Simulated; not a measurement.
Straining HfH2

Theory: DFT PBE, scalar-relativistic, plane waves, PAW. Settings: 420 eV cutoff, 10×10×8 k-mesh, Gaussian smearing of 0.10 eV, no spin polarisation.

Starting point, cell and atoms relaxed:

```yaml
crystal:
  lattice:
    - [3.49121, 0.00000, 0.00000]
    - [0.00000, 3.49121, 0.00000]
    - [0.00000, 0.00000, 4.30843]
  atoms:
    - { symbol: Hf, position: [0.00000, 0.00000, 0.00000] }
    - { symbol: Hf, position: [0.50000, 0.50000, 0.50000] }
    - { symbol: H, position: [0.00000, 0.50000, 0.25000] }
    - { symbol: H, position: [0.50000, 0.00000, 0.25000] }
    - { symbol: H, position: [0.50000, 0.00000, 0.75000] }
    - { symbol: H, position: [0.00000, 0.50000, 0.75000] }
```

Deformation: uniaxial strain along c, with the lengths of a and b and the atoms relaxed and the angles held, all within the symmetry that the strain leaves. Energies are extrapolated to zero smearing. Stress is positive in compression, on the Cartesian axes of the cell above. On this cell's mesh the reference holds a stress of up to 0.46 GPa.

Spin–orbit coupling is left out, which can shift energies with elements as heavy as these.

| strain (%) | ΔE (meV/atom) | a (Å) | b (Å) | c (Å) | σxx (GPa) | σyy (GPa) | σzz (GPa) |
| --- | --- | --- | --- | --- | --- | --- | --- |
| -3.0 | ? | ? | ? | 4.179 | ? | ? | ? |
| -2.0 | 0.7 | 3.515 | 3.515 | 4.222 | 0.00 | 0.00 | 1.86 |
| -1.0 | 0.0 | 3.504 | 3.504 | 4.265 | 0.00 | 0.00 | 0.64 |
| +0.0 | 0.0 | 3.491 | 3.491 | 4.308 | 0.19 | 0.19 | -0.46 |
| +1.0 | 0.7 | 3.482 | 3.482 | 4.352 | 0.00 | 0.00 | -1.64 |
| +2.0 | ? | ? | ? | 4.395 | ? | ? | ? |
| +3.0 | 3.3 | 3.455 | 3.455 | 4.438 | 0.00 | 0.00 | -2.60 |

(1) Fill in the row at -3.0 %.

(2) Fill in the row at +2.0 %.

Results:

(1) ΔE 2.0 meV/atom; a 3.526 Å; b 3.526 Å; σxx -0.01 GPa; σyy -0.01 GPa; σzz 3.04 GPa.

(2) ΔE 1.9 meV/atom; a 3.470 Å; b 3.470 Å; σxx 0.00 GPa; σyy 0.00 GPa; σzz -2.34 GPa.

Wall time of the runs with 6 atoms in the input, where recorded: PBE single point, 9.5 s; PBE cell relaxation (6 runs), 38 to 59 s each. They ran on one thread (processor not recorded). Launch command of the longest: `dft run input.yaml --threads 1 --pin off --max-ram 1331MiB --backend cpu --events-out ev --progress --plain --runs-dir out`. Each time covers all that its run computed. The program was a development build.
